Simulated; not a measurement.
**MoSe2: a line through a two-coordinate scan**

One line of a two-coordinate grid on MoSe₂ (R3m, No. 160; 3 atoms in the cell): lattice constant c is varied, at lattice constant a (and b) = 3.237 Å.

Program: an electronic-structure code. Level of theory: DFT PBEsol+D3(BJ), scalar-relativistic, plane waves, PAW. These are calculated values, not measurements.

18 further runs of the same task are left out: 1 that didn't finish, 17 set aside as unsound or not needed.

## (1) Starting point

Symmetry: R3m, No. 160, trigonal system. The conventional cell has a = 3.237 Å, b = 3.237 Å, c = 18.381 Å, α = 90.00°, β = 90.00°, γ = 120.00°. Around Mo (site symmetry 3m) lie 6 Se at 2.50 Å. Se (site symmetry 3m) is surrounded by 3 Mo at 2.50 Å.

Structure file:

```xyz
3
Lattice="1.6184 0.9344 6.1272 -1.6184 0.9344 6.1272 0.0000 -1.8688 6.1272" Properties=species:S:1:pos:R:3 pbc="T T T"
Mo    0.0000    0.0000   12.2582
Se    0.0000    0.0000    4.4641
Se    0.0000    0.0000    7.7943
```

It is the result of an earlier relaxation at this level (volume 18.53 Å³/atom; gap on the mesh: 0.61 eV).

## (2) Plan of the line

The energy is mapped over the lattice constants a and c of the conventional cell.

- lattice constant a (and b): 7 values from 3.075 to 3.399 Å
- lattice constant c: 7 values from 15.73 to 21.03 Å

Nothing else is relaxed (fractional coordinates fixed). Energies count from the relaxed crystal. Points are written as (first, second).

## (3) Point (3.237 Å, 15.73 Å)

The input, input.yaml:

```yaml
crystal:
  lattice:
    - [1.6184043205, 0.9343861701, 5.2448333333]
    - [-1.6184043205, 0.9343861701, 5.2448333333]
    - [0.0, -1.8687723402, 5.2448333333]
  atoms:
    - { symbol: Mo, position: [0.6668775896, 0.6668775896, 0.6668775896] }
    - { symbol: Se, position: [0.2428569433, 0.2428569433, 0.2428569433] }
    - { symbol: Se, position: [0.4240321338, 0.4240321338, 0.4240321338] }
basis:
  ecutwfc: 420
kpoints:
  mp_grid: { grid: [12, 12, 12] }
hamiltonian:
  xc: pbesol
  pseudopotentials: { kind: paw, paw: { folder: soft_1 } }
  dispersion: d3bj
scf:
  occupations: { method: gaussian, width: 0.05 }
output:
  forces: true
  stress: true
  eigenvalues: true
```

Launch:

```console
> dft run input.yaml --threads 1 --pin off --max-ram 2048MiB --backend cpu --events-out ev --progress --plain --runs-dir out
```

The log of the run, cut to the lines that bear on the results:

```text
Warning: <dir> the record states the generating functional pbe (its physics header spells it `PBE`), which answers neither for hamiltonian.xc's functional nor for the pbesol family's — results may be inconsistent (PPs are generated against a specific XC)
[...]
Warning: RAYON_NUM_THREADS=1 ignored (pool sized by the plan → 1); use --threads N
[...]
Pseudopotentials: kind: paw
Pseudopotential: Mo, paw, valence charge 14, recommended cutoff 420 eV (normal), <dir>
Pseudopotential: Se, paw, valence charge 16, recommended cutoff 420 eV (normal), <dir>
Functional definition: PBEsol
[...]
Crystal: 3 atoms, lattice volume = 47.588 Å³
Basis set: ecut = 420 eV, 923 PW (Γ), FFT grids on a1−a3, a2−a3, a3, exchange–correlation on 48×48×80 points (8 copies of the dense FFT grid, shifted against one another)
Bands: 28, of which v1, the nominal top of the filled ones, is band 23 counted from 1 (22 counted from 0)
Symmetry: 6 space group operations
Space group: R3m (ITA 160), of the structure as read, at distance tolerance 3.6e-5 Å
k-points: 189 of 1728 (time reversal used)
[...]
SCF iter   1: F=—  HF=-15748.669046 eV  |F-HF|=—  |Δ(HF+E_count)|=         —  Δρ=4.76e-2  dr2=2.11e0  ethr=3.10e-3  ⟨swp⟩=6.0  Hψ=21595  notcnv=0
[...]
SCF iter   9: F=-15748.095932 eV  HF=-15748.095932 eV  |F-HF|=1.18e-8  |Δ(HF+E_count)|=   2.74e-7  Δρ=1.38e-5  dr2=6.99e-8  ethr=2.17e-10  ⟨swp⟩=8.7  Hψ=25205  notcnv=0
[...]
SCF converged after 9 iterations
Free energy (F): -15748.095932 eV
[...]
E sigma→0 (E₀):  -15748.094836 eV
Entropy (-TS):   -0.002192 eV (-0.731 meV/atom)
Fermi energy:    17.453532 eV
[...]
--- Forces (eV/Å), atoms counted from 1 ---
  atom   1  Mo     0.00000000    -0.00000000     0.05172086
  atom   2  Se     0.00000000    -0.00000000    -4.56571042
  atom   3  Se     0.00000000     0.00000000     4.51405685
[...]
--- Stress (GPa, compression-positive) ---
       27.046643       0.000000       0.000000
        0.000000      27.046643       0.000000
        0.000000       0.000000      58.188054
  P = ⅓ Tr σ = 37.4271 GPa (374.271 kbar)
--- Band table (eV; the first three rows and the last of 189) ---
[...]
```

It took 12 s on 1 thread of Intel Xeon 6975P-C (Granite Rapids), shared host; peak memory 0.51 GiB.

That is 443 meV/atom from the zero.

## (4) Point (3.237 Å, 16.62 Å)

input.yaml: that of step 3 with these lines changed.

```diff
@@ -2,5 +2,5 @@
   lattice:
-    - [1.6184043205, 0.9343861701, 5.2448333333]
-    - [-1.6184043205, 0.9343861701, 5.2448333333]
-    - [0.0, -1.8687723402, 5.2448333333]
+    - [1.6184043205, 0.9343861701, 5.5389333333]
+    - [-1.6184043205, 0.9343861701, 5.5389333333]
+    - [0.0, -1.8687723402, 5.5389333333]
   atoms:
```

Launch:

```console
> dft run input.yaml --threads 1 --pin off --max-ram 2048MiB --backend cpu --events-out ev --progress --plain --runs-dir out
```

The log of the run, cut to the lines that bear on the results:

```text
Warning: <dir> the record states the generating functional pbe (its physics header spells it `PBE`), which answers neither for hamiltonian.xc's functional nor for the pbesol family's — results may be inconsistent (PPs are generated against a specific XC)
[...]
Warning: RAYON_NUM_THREADS=1 ignored (pool sized by the plan → 1); use --threads N
[...]
[... 4 set-up lines as earlier in the session ...]
[...]
Crystal: 3 atoms, lattice volume = 50.256 Å³
Basis set: ecut = 420 eV, 1003 PW (Γ), FFT grids on a1−a3, a2−a3, a3, exchange–correlation on 48×48×80 points (8 copies of the dense FFT grid, shifted against one another)
Bands: 28, of which v1, the nominal top of the filled ones, is band 23 counted from 1 (22 counted from 0)
[... 1 set-up line as earlier in the session ...]
Space group: R3m (ITA 160), of the structure as read, at distance tolerance 3.7e-5 Å
k-points: 189 of 1728 (time reversal used)
[...]
SCF iter   1: F=—  HF=-15749.498040 eV  |F-HF|=—  |Δ(HF+E_count)|=         —  Δρ=4.65e-2  dr2=2.36e0  ethr=3.10e-3  ⟨swp⟩=5.9  Hψ=21295  notcnv=0
[...]
SCF iter   9: F=-15748.869944 eV  HF=-15748.869944 eV  |F-HF|=3.67e-8  |Δ(HF+E_count)|=   4.95e-7  Δρ=1.45e-5  dr2=7.41e-8  ethr=2.17e-10  ⟨swp⟩=9.0  Hψ=25431  notcnv=0
[...]
SCF converged after 9 iterations
Free energy (F): -15748.869944 eV
[...]
E sigma→0 (E₀):  -15748.869653 eV
Entropy (-TS):   -0.000582 eV (-0.194 meV/atom)
Fermi energy:    16.243262 eV
[...]
--- Forces (eV/Å), atoms counted from 1 ---
  atom   1  Mo    -0.00000000     0.00000000     0.00541349
  atom   2  Se     0.00000000    -0.00000000    -2.94966857
  atom   3  Se    -0.00000000     0.00000000     2.94429533
[...]
--- Stress (GPa, compression-positive) ---
       14.943620       0.000000      -0.000000
        0.000000      14.943620      -0.000000
       -0.000000      -0.000000      35.446484
  P = ⅓ Tr σ = 21.7779 GPa (217.779 kbar)
--- Band table (eV; the first three rows and the last of 189) ---
[...]
```

Run time: 12 s. Hardware: 1 thread of Intel Xeon 6975P-C (Granite Rapids), shared host; peak memory 0.52 GiB.

On the map this point reads 185 meV/atom.

## (5) The run at (3.237 Å, 17.50 Å)

input.yaml: that of step 4 with these lines changed.

```diff
@@ -2,5 +2,5 @@
   lattice:
-    - [1.6184043205, 0.9343861701, 5.5389333333]
-    - [-1.6184043205, 0.9343861701, 5.5389333333]
-    - [0.0, -1.8687723402, 5.5389333333]
+    - [1.6184043205, 0.9343861701, 5.8330666667]
+    - [-1.6184043205, 0.9343861701, 5.8330666667]
+    - [0.0, -1.8687723402, 5.8330666667]
   atoms:
```

Launch:

```console
> dft run input.yaml --threads 1 --pin off --max-ram 2048MiB --backend cpu --events-out ev --progress --plain --runs-dir out
```

The log of the run, cut to the lines that bear on the results:

```text
Warning: <dir> the record states the generating functional pbe (its physics header spells it `PBE`), which answers neither for hamiltonian.xc's functional nor for the pbesol family's — results may be inconsistent (PPs are generated against a specific XC)
[...]
Warning: RAYON_NUM_THREADS=1 ignored (pool sized by the plan → 1); use --threads N
[...]
[... 4 set-up lines as earlier in the session ...]
[...]
Crystal: 3 atoms, lattice volume = 52.925 Å³
Basis set: ecut = 420 eV, 1063 PW (Γ), FFT grids on a1−a3, a2−a3, a3, exchange–correlation on 48×48×90 points (8 copies of the dense FFT grid, shifted against one another)
Bands: 28, of which v1, the nominal top of the filled ones, is band 23 counted from 1 (22 counted from 0)
[... 1 set-up line as earlier in the session ...]
Space group: R3m (ITA 160), of the structure as read, at distance tolerance 3.8e-5 Å
k-points: 189 of 1728 (time reversal used)
[...]
SCF iter   1: F=—  HF=-15750.005556 eV  |F-HF|=—  |Δ(HF+E_count)|=         —  Δρ=4.59e-2  dr2=2.58e0  ethr=3.10e-3  ⟨swp⟩=6.0  Hψ=21150  notcnv=0
[...]
SCF iter   8: F=-15749.296310 eV  HF=-15749.296310 eV  |F-HF|=3.95e-8  |Δ(HF+E_count)|=   1.14e-6  Δρ=1.07e-5  dr2=6.71e-8  ethr=2.17e-10  ⟨swp⟩=9.0  Hψ=25669  notcnv=0
[...]
SCF converged after 8 iterations
Free energy (F): -15749.296310 eV
[...]
E sigma→0 (E₀):  -15749.296310 eV
Fermi energy:    15.255500 eV
[...]
--- Forces (eV/Å), atoms counted from 1 ---
  atom   1  Mo     0.00000000     0.00000000    -0.00040777
  atom   2  Se     0.00000000    -0.00000000    -1.37393197
  atom   3  Se     0.00000000     0.00000000     1.37433903
[...]
--- Stress (GPa, compression-positive) ---
        6.122799       0.000000      -0.000000
        0.000000       6.122799       0.000000
        0.000000       0.000000      16.138170
  P = ⅓ Tr σ = 9.4613 GPa (94.613 kbar)
--- Band table (eV; the first three rows and the last of 189) ---
[...]
```

It took 12 s on 1 thread of Intel Xeon 6975P-C (Granite Rapids), shared host; peak memory 0.53 GiB.

On the map this point reads 43 meV/atom.

## (6) The run at (3.237 Å, 19.26 Å)

input.yaml: that of step 5 with these lines changed.

```diff
@@ -2,5 +2,5 @@
   lattice:
-    - [1.6184043205, 0.9343861701, 5.8330666667]
-    - [-1.6184043205, 0.9343861701, 5.8330666667]
-    - [0.0, -1.8687723402, 5.8330666667]
+    - [1.6184043205, 0.9343861701, 6.4212666667]
+    - [-1.6184043205, 0.9343861701, 6.4212666667]
+    - [0.0, -1.8687723402, 6.4212666667]
   atoms:
```

Launch:

```console
> dft run input.yaml --threads 1 --pin off --max-ram 2048MiB --backend cpu --events-out ev --progress --plain --runs-dir out
```

The log of the run, cut to the lines that bear on the results:

```text
Warning: <dir> the record states the generating functional pbe (its physics header spells it `PBE`), which answers neither for hamiltonian.xc's functional nor for the pbesol family's — results may be inconsistent (PPs are generated against a specific XC)
[...]
Warning: RAYON_NUM_THREADS=1 ignored (pool sized by the plan → 1); use --threads N
[...]
[... 4 set-up lines as earlier in the session ...]
[...]
Crystal: 3 atoms, lattice volume = 58.262 Å³
Basis set: ecut = 420 eV, 1179 PW (Γ), FFT grids on a1−a3, a2−a3, a3, exchange–correlation on 48×48×90 points (8 copies of the dense FFT grid, shifted against one another)
Bands: 28, of which v1, the nominal top of the filled ones, is band 23 counted from 1 (22 counted from 0)
[... 1 set-up line as earlier in the session ...]
Space group: R3m (ITA 160), of the structure as read, at distance tolerance 3.9e-5 Å
k-points: 189 of 1728 (time reversal used)
[...]
SCF iter   1: F=—  HF=-15750.236460 eV  |F-HF|=—  |Δ(HF+E_count)|=         —  Δρ=4.46e-2  dr2=3.83e0  ethr=3.10e-3  ⟨swp⟩=5.9  Hψ=20603  notcnv=0
[...]
SCF iter   9: F=-15749.314389 eV  HF=-15749.314389 eV  |F-HF|=1.06e-9  |Δ(HF+E_count)|=   7.13e-8  Δρ=4.06e-6  dr2=7.05e-9  ethr=2.17e-10  ⟨swp⟩=4.0  Hψ=17225  notcnv=0
[...]
SCF converged after 9 iterations
Free energy (F): -15749.314389 eV
[...]
E sigma→0 (E₀):  -15749.314389 eV
Fermi energy:    12.853044 eV
[...]
--- Forces (eV/Å), atoms counted from 1 ---
  atom   1  Mo    -0.00000000    -0.00000000    -0.00239742
  atom   2  Se     0.00000000    -0.00000000     1.13310517
  atom   3  Se     0.00000000     0.00000000    -1.13070481
[...]
--- Stress (GPa, compression-positive) ---
       -4.327615       0.000000       0.000000
        0.000000      -4.327615       0.000000
        0.000000       0.000000     -12.783903
  P = ⅓ Tr σ = -7.1464 GPa (-71.464 kbar)
--- Band table (eV; the first three rows and the last of 189) ---
[...]
```

Run time: 13 s. Hardware: 1 thread of Intel Xeon 6975P-C (Granite Rapids), shared host; peak memory 0.52 GiB.

That is 37 meV/atom from the zero.

## (7) Grid point (3.237 Å, 20.15 Å)

input.yaml: that of step 6 with these lines changed.

```diff
@@ -2,5 +2,5 @@
   lattice:
-    - [1.6184043205, 0.9343861701, 6.4212666667]
-    - [-1.6184043205, 0.9343861701, 6.4212666667]
-    - [0.0, -1.8687723402, 6.4212666667]
+    - [1.6184043205, 0.9343861701, 6.7153666667]
+    - [-1.6184043205, 0.9343861701, 6.7153666667]
+    - [0.0, -1.8687723402, 6.7153666667]
   atoms:
```

Launch:

```console
> dft run input.yaml --threads 1 --pin off --max-ram 2048MiB --backend cpu --events-out ev --progress --plain --runs-dir out
```

The log of the run, cut to the lines that bear on the results:

```text
Warning: <dir> the record states the generating functional pbe (its physics header spells it `PBE`), which answers neither for hamiltonian.xc's functional nor for the pbesol family's — results may be inconsistent (PPs are generated against a specific XC)
[...]
Warning: RAYON_NUM_THREADS=1 ignored (pool sized by the plan → 1); use --threads N
[...]
[... 4 set-up lines as earlier in the session ...]
[...]
Crystal: 3 atoms, lattice volume = 60.930 Å³
Basis set: ecut = 420 eV, 1205 PW (Γ), FFT grids on a1−a3, a2−a3, a3, exchange–correlation on 48×48×96 points (8 copies of the dense FFT grid, shifted against one another)
Bands: 28, of which v1, the nominal top of the filled ones, is band 23 counted from 1 (22 counted from 0)
[... 2 set-up lines as earlier in the session ...]
k-points: 189 of 1728 (time reversal used)
[...]
SCF iter   1: F=—  HF=-15750.046890 eV  |F-HF|=—  |Δ(HF+E_count)|=         —  Δρ=4.42e-2  dr2=4.70e0  ethr=3.10e-3  ⟨swp⟩=5.8  Hψ=20435  notcnv=0
[...]
SCF iter   9: F=-15749.015282 eV  HF=-15749.015282 eV  |F-HF|=8.87e-8  |Δ(HF+E_count)|=   1.79e-6  Δρ=1.08e-5  dr2=8.84e-8  ethr=2.17e-10  ⟨swp⟩=3.1  Hψ=21098  notcnv=0
[...]
SCF converged after 9 iterations
Free energy (F): -15749.015282 eV
[...]
E sigma→0 (E₀):  -15749.015282 eV
Fermi energy:    11.930253 eV
[...]
--- Forces (eV/Å), atoms counted from 1 ---
  atom   1  Mo    -0.00000000     0.00000000    -0.00353730
  atom   2  Se    -0.00000000     0.00000000     2.05123799
  atom   3  Se     0.00000000    -0.00000000    -2.04771539
[...]
--- Stress (GPa, compression-positive) ---
       -7.256484       0.000000       0.000000
        0.000000      -7.256484       0.000000
        0.000000       0.000000     -22.698425
  P = ⅓ Tr σ = -12.4038 GPa (-124.038 kbar)
--- Band table (eV; the first three rows and the last of 189) ---
[...]
```

Run time: 14 s. Hardware: 1 thread of Intel Xeon 6975P-C (Granite Rapids), shared host; peak memory 0.55 GiB.

On the map this point reads 137 meV/atom.

## (8) Results

| lattice constant c (Å) | step | energy (meV/atom) | slope (meV/atom per Å) | pressure (GPa) | band gap on the k-mesh (eV) | largest force on an atom (eV/Å) |
| --- | --- | --- | --- | --- | --- | --- |
| 15.73 | 3 | 443 | −366 | 37.4 | 0.00 | 4.57 |
| 16.62 | 4 | 185 | −223 | 21.8 | 0.00 | 2.95 |
| 17.50 | 5 | 43 | −102 | 9.5 | 0.38 | 1.37 |
| 18.38 | – | 0 | 0 | 0.0 | 0.61 | 0.00 |
| 19.26 | 6 | 37 | 80 | −7.1 | 0.79 | 1.13 |
| 20.15 | 7 | 137 | 143 | −12.4 | 0.72 | 2.05 |
| 21.03 | – | 285 | 190 | −16.2 | 0.51 | 2.77 |

Energies count from the relaxed crystal. Rows without a step come from runs not printed here or follow by symmetry. Slopes come from the forces (and the stress, where the cell changes), not from differences of energies.

Along the line the energy is lowest at 18.38 Å, 0 meV/atom from the zero. A fit to energies and slopes at the lowest point and its two neighbours puts the minimum at 18.381 Å, with a curvature of about 100 meV/atom per Å². The well is lopsided: two grid steps out, the energy rises by 185 meV/atom towards smaller values and 137 meV/atom towards larger ones. The highest point computed, at 15.73 Å, lies 443 meV/atom above the lowest. The gap on the mesh reads zero on part of the line; semilocal functionals close small gaps early. This is one cut through a surface in two coordinates; it holds the lowest point sampled, which need not be a minimum. With the other coordinates free, the energies away from the reference would be the same or lower. The gap on the mesh closes on part of the grid.
